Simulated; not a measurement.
## BP: B on a P site

The calculation used DFT PBE, scalar-relativistic, plane waves, PAW. Run with 420 eV cutoff, 2×2×2 k-mesh, shifted by half a step, Gaussian smearing of 0.01 eV, collinear spin in charge -1 alone.

Host crystal, relaxed:

```
B P
1.0
     0.00000    2.27410    2.27410
     2.27410    0.00000    2.27410
     2.27410    2.27410    0.00000
B P
1 1
Cartesian
  0.0000 0.0000 0.0000
  1.1370 1.1370 1.1370
```

Supercell of 32 atoms, rows in host cell vectors: 1 -3 1; -3 1 1; 1 1 -3. Atoms relax at the host's cell, keeping the symmetry that the supercell leaves at the site. The cell is small, so energies carry finite-size errors of tenths of an eV. The host's Kohn–Sham gap is 1.25 eV. Atoms are taken from and returned to the elements' standard states. Charged cells are corrected for image charges with the computed static dielectric tensor (mean 9.3) and aligned with the host's potential at far atoms (alignment terms reach 0.60 eV; the program doubts the alignment in some charges, where it is up to 0.60 eV). No band-filling term is added, and the Fermi level counts from the host's valence band top.

Defect: B on a P site at (0.250, 0.250, 0.250) of the host cell.

(1) What is the formation energy of the neutral defect?

(2) Does the neutral defect carry a moment, and how do its surroundings relax?

(3) Charges 0, -1, -2 were computed. Which is stable where in the gap?

Answers

(1) 4.07 eV.

(2) The neutral run had no spin polarisation, so a moment wasn't tested. The nearest neighbours before are 4 B at 1.97 Å; after relaxation the atoms near the site are 4 B at 1.86 Å; the largest move is 0.11 Å.

(3) Among the charges computed the stable one is -1 at the valence band top, changing to -2 at 0.52 eV. In charge 0 the extra carrier would gain by moving to a band edge of the host, so it isn't bound in the gap. In charge 0, -1 the cell has partly filled bands: a level of the defect may be part filled, the carrier may sit in the host's bands, or levels may cross between the k points, so transitions that involve it are doubtful. Levels between neighbouring charges: (0/-1) -0.25 eV, (-1/-2) 0.52 eV.

Time and hardware: 6 of the runs behind this (inputs of 4 to 32 atoms) needed 0.82 to 27 s of wall time each (median 7.7 s), on 1 to 8 threads of Arm Neoverse V1 or Arm Neoverse V2 (where recorded). Of these: PBE single point, 1.7 s on 4 threads; PBE relaxation (3 runs), 9.8 to 27 s each on 4 threads. Launch command of the longest: `dft run input.yaml --threads 4 --pin off --max-ram 6144MiB --backend cpu --events-out ev --progress --plain --runs-dir out`. The times give a sense of scale, and aren't a controlled comparison. Some machines were shared, and the program was a development build.
